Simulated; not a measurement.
# YbCu4Au

Computed with an electronic-structure code (plane waves, PAW, 500 eV cutoff): r²SCAN, scalar-relativistic, no spin polarisation, 8×8×8 k-mesh, Gaussian smearing of 0.05 eV. The datasets are the program's generated set soft_2.

```
Au Cu Yb
1.0
     0.00000    3.52238    3.52238
     3.52238    0.00000    3.52238
     3.52238    3.52238    0.00000
Au Cu Yb
1 4 1
Direct
  0.25000 0.25000 0.25000
  0.62431 0.12706 0.62431
  0.62431 0.62431 0.12706
  0.62431 0.62431 0.62431
  0.12706 0.62431 0.62431
  0.00000 0.00000 0.00000
```

The chain of runs began from a structure of the Materials Project database, expanded in volume; all values here are this work's own. Such entries can be computed or ordered models and not known phases.

The cell has space group F-43m (read at 0.01 Å). In it the stress is 0.03, 0.03, 0.03, 0.00, 0.00, 0.00 GPa and the largest force component 0.006 eV/Å. Each change below starts from this cell, without further relaxation. Stress is in GPa, positive in compression, in the order xx, yy, zz, yz, xz, xy; energies are counted from the cell above and are free energies with the smearing's entropy, which match forces and stress in a metal.

Question: One atom was moved along a Cartesian axis, and these forces appeared. Which atom, and about how far?
```
atom  Fx (eV/Å)      Fy      Fz
 Au1      0.000  -0.778   0.000
 Cu2      0.060   0.151   0.060
 Cu3     -0.034   0.030   0.034
 Cu4     -0.060   0.151  -0.060
 Cu5      0.034   0.030  -0.034
 Yb6      0.000   0.415   0.000
```

Answer: Atom 1 (Au) is moved by 0.20 Å along y; the energy changes by 74.4 meV per cell.

Question: What stress follows from an engineering strain of 3 % in xz, atoms carried along?

Answer: 0.29, -0.05, 0.29, 0.00, -1.25, 0.00 GPa; the energy changes by 9.2 meV per cell.
```tsv
atom	Fx (eV/Å)	Fy	Fz
Au1	0.000	-0.057	0.000
Cu2	0.013	0.013	0.013
Cu3	-0.023	0.003	0.023
Cu4	-0.013	0.013	-0.013
Cu5	0.023	0.003	-0.023
Yb6	0.000	0.026	0.000
```
The change of the stress over the strain gives a clamped-atom stiffness of about 42 GPa for this component.
In a harmonic crystal the energy would rise by V(½Cε² − σ₀ε), with σ₀ the stress of the unstrained cell, = 10.3 meV, close to the run's value; the rest is anharmonic or numerical.

Question: All atoms and the cell are disturbed at random:
```xyz
6
Lattice="0.0305 3.4867 3.5834 3.5017 0.0682 3.5457 3.5324 3.4797 0.0375" Properties=species:S:1:pos:R:3 pbc="T T T"
Au    1.9120    1.7497    1.8901
Cu    2.6548    4.3605    2.7812
Cu    2.5977    2.6001    4.3801
Cu    4.3963    4.4295    4.4300
Cu    4.4089    2.6878    2.6978
Yb   -0.0744    0.0000   -0.0544
```
Give the energy change, the stress and the forces.

Answer: 267.5 meV per cell; stress 5.01, 6.46, 2.32, -1.98, 0.91, -1.65 GPa.
```
atom  Fx (eV/Å)      Fy      Fz
 Au1     -0.879   0.273  -0.759
 Cu2     -0.265   0.155  -0.604
 Cu3      0.301   0.334   0.563
 Cu4     -0.043  -0.360   0.436
 Cu5     -0.032  -0.147  -0.169
 Yb6      0.918  -0.255   0.533
```

Without a U the 4f levels of Yb lie too near the Fermi level, so their share of the states there, and what hangs on it, is overstated. Spin–orbit coupling, which matters for such heavy elements, is left out. Spin polarisation wasn't allowed in this run, so with an open shell this may not be the ground state.

Timing: 4 timed runs behind this (r2SCAN single point; inputs of 6 atoms) took 16 to 50 s of wall time each, on 4 threads of AMD EPYC 9R45 (Zen 5). Launch command: `dft run input.yaml --threads 4 --pin off --max-ram 7168MiB --backend cpu --events-out ev --progress --plain --runs-dir out`. The hosts were shared, so the times are rough. The program was a development build.
